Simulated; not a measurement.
# HCl: what symmetry allows forces and stress to be

```yaml
crystal:
  lattice:
    - [-2.12537, 2.87418, 2.17190]
    - [2.12537, -2.87418, 2.17190]
    - [2.12537, 2.87418, -2.17190]
  atoms:
    - { symbol: H, position: [0.68652, 0.68652, 0.00000] }
    - { symbol: Cl, position: [0.99713, 0.98148, 0.01566] }
```

Method: DFT PBE, scalar-relativistic, plane waves, PAW.

Settings: cutoff 420 eV, Γ-centred mesh 8×8×8 on the computed 2-atom cell, Gaussian smearing of 0.02 eV; no spin polarisation.

This distorted cell has space group Cm, with 2 operations.

Question: Without a calculation: in which directions can each atom feel a force?

Answer: A force must be left unchanged by every operation that keeps its atom in place, so it lies in the space that those operations leave fixed. Atoms that the group maps onto each other feel forces of one size.
```
atom site symmetry operations at the site equivalent to atom allowed force (Cartesian)
  H1              m                       2                   1  in the plane normal to (1.00, 0.00, 0.00)
 Cl2              m                       2                   2  in the plane normal to (1.00, 0.00, 0.00)
```

That leaves 4 independent force components of 6, tied by 2 conditions that the forces sum to zero, so 2 remain. A relaxation in this cell that keeps the symmetry moves the atoms in these directions alone.

Question: And the stress tensor?

Answer: It must be invariant under the point group, which leaves 4 independent components: xz, xy vanish.

Question: Do the computed values obey this?

Answer: Yes. Forces (eV/Å):
```
H1   0.000 -0.030 -0.179
Cl2  0.000  0.030  0.179
```

Stress (GPa, compression positive, xx yy zz yz xz xy): 0.16 -0.10 1.12 -0.02 0.00 0.00. The program imposes the same operations on density, forces and stress, so this confirms the analysis and is no independent test of the calculation.

The cell holds molecules, and where no dispersion correction was added their binding is poorly described.

Cost: the PBE single point behind this (2 atoms in its input) took 2.7 s of wall time on one thread (processor not recorded). The program was a development build.
